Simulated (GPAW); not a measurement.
Runs of GPAW 26.7.0 on SnSe2. Symmetry: P-3m1, No. 164, trigonal system. The conventional cell has a = 3.811 Å, b = 3.811 Å, c = 6.136 Å, α = 90.00°, β = 90.00°, γ = 120.00°. Sn (site symmetry -3m) has 6 Se at 2.68 Å as nearest neighbours. Se (site symmetry 3m) has 3 Sn at 2.68 Å as nearest neighbours. 

```tsv
task	level	potentials or basis	cell	k mesh	cutoff (eV)	smearing	response ecut	frequency	extrapolate	qp bands	integrate gamma	mesh quality	gap on the mesh (eV)	pressure (GPa)	relaxed volume (Å³/atom)	largest force (eV/Å)
relaxation of cell and atoms	r2SCAN+D4	GPAW PAW data sets (gpaw-data 1.2.1), pw	relaxed	6 × 6 × 3	600	fermi-dirac 0.05 eV	-	-	-	-	-	not flagged	1.03	0.0	26.69	0.01
single point	LDA	the program's PAW data sets (release 1.2.1) made for this functional, pw	as given	7 × 7 × 4	450	fermi-dirac 0.05 eV	-	-	-	-	-	not flagged	0.68	-0.2	-	(a)
single point	PBE	GPAW PAW data sets (gpaw-data 1.2.1), pw	as given	7 × 7 × 4	500	fermi-dirac 0.05 eV	-	-	-	-	-	not flagged	0.82	5.1	-	(b)
relaxation of cell and atoms	SCAN+D3	GPAW PAW data sets (gpaw-data 1.2.1), pw	relaxed	6 × 6 × 3	600	fermi-dirac 0.05 eV	-	-	-	-	-	not flagged	0.98	0.0	26.69	-
single point	BHandHLYP	GPAW PAW data sets (gpaw-data 1.2.1), pw	as given	4 × 4 × 2	450	fermi-dirac 0.05 eV	-	-	-	-	-	coarse	3.81	-	-	-
```

Alike in all rows: no spin polarisation.

**Question.** Fill in the values left out.

**Answer.** (a) 0.45; (b) 0.76.

Caveats: some runs use coarse meshes; spin-orbit coupling is left out, which moves the levels of the heavy elements; an odd mesh through Γ misses points on the zone boundary, where band edges often lie (some runs); the PAW data sets were made with another functional, which shifts forces and pressure a little (some runs); the real-space grid changes only in steps as the cell moves (some runs); the cutoff is short for stress and forces, so pressures can be off by a GPa or more (some runs); this functional lacks dispersion, which binds the layers, so the pressure and a relaxed spacing across them are unreliable (some runs); exact exchange converges slowly with the k mesh, and this mesh is small (some runs).

A k mesh can miss the band edges, and the runs leave out spin-orbit coupling on Se, Sn.

Wall time of the runs with 3 atoms in the input: LDA single point, 13 s; PBE single point, 16 s; r2SCAN+D4 cell relaxation, 13 min; SCAN+D3 cell relaxation, 20 min; BHandHLYP single point, 29 min. They ran on one thread of various AMD EPYC, Arm Neoverse and Intel Xeon processors. The times give a sense of scale, and aren't a controlled comparison. The hosts were shared with other jobs.
